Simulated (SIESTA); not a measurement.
MnNi3 under changes of volume

One of the cells (11.596 Å³/atom); the others are scaled copies at fixed shape and fractional positions:

```
Ni Mn
1.0
     3.59300    0.00000    0.00000
     0.00000    3.59300    0.00000
     0.00000    0.00000    3.59300
Ni Mn
3 1
Direct
  0.50000 0.50000 0.00000
  0.50000 0.00000 0.50000
  0.00000 0.50000 0.50000
  0.00000 0.00000 0.00000
```

| Quantity | Value |
| --- | --- |
| Program | SIESTA 5.4.2 |
| Functional | PBEsol |
| Potentials or basis | PseudoDojo 0.4 standard (PBEsol files) |
| Basis | DZP (energy shift 0.003 Ry; two zetas on semicore shells) |
| Grid cutoff | 800 Ry |
| Energy shift | 0.003 Ry |
| k mesh | 5 × 5 × 5 |
| Occupations | fermi-dirac, width 0.05 eV |
| Spin | collinear spin, ferromagnetic start |
| Starting moments | [1.0, 1.0, 1.0, 4.0] μB |

```tsv
volume (Å³/atom)	energy over the lowest point (meV/atom)	pressure (GPa)	moment (μB per cell)
10.900	0.00	-3.7	4.69
11.132	8.03	-7.4	4.83
11.364	20.80	-10.4	4.96
11.596	37.89	-13.6	5.08
11.828	59.92	-16.9	5.19
12.060	85.64	-18.8	5.29
12.292	?	?	?
```

Question: What does the run at 12.292 Å³/atom give?

Answer: Energy over the lowest point 113.81 meV/atom; pressure -20.5 GPa; moment 5.38 μB per cell.

Worked out: A Birch-Murnaghan fit of order 3 (a polynomial in V^(-2/3)) to the other rows has its minimum at 10.64 Å³/atom, just outside them, with B0 = V·E''(V) = 160 GPa (rough, since the energies scatter). It gives 115.61 meV/atom at 12.292 Å³/atom, against the run's 113.81, and -dE/dV = -22.0 GPa, against -20.5. A parabola through the other rows of the moment, of slope 0.366 μB per Å³/atom there, extrapolates to 5.38 μB, against the run's 5.38.

Energies are extrapolated to zero smearing.

Caveats: short orbitals over semicore shells can move pressures by several GPa; the basis of atomic orbitals isn't converged, which shifts pressures, moduli and gaps.

Run times: 7 timed runs behind this (PBEsol single point; inputs of 4 atoms) needed 2 to 2.5 min of wall time each (median 2.2 min), on one thread of Arm Neoverse V2. Launch command of the longest: `siesta < MnNi3.fdf > MnNi3.out 2>&1`. The hosts were shared with other jobs, which can slow a run.
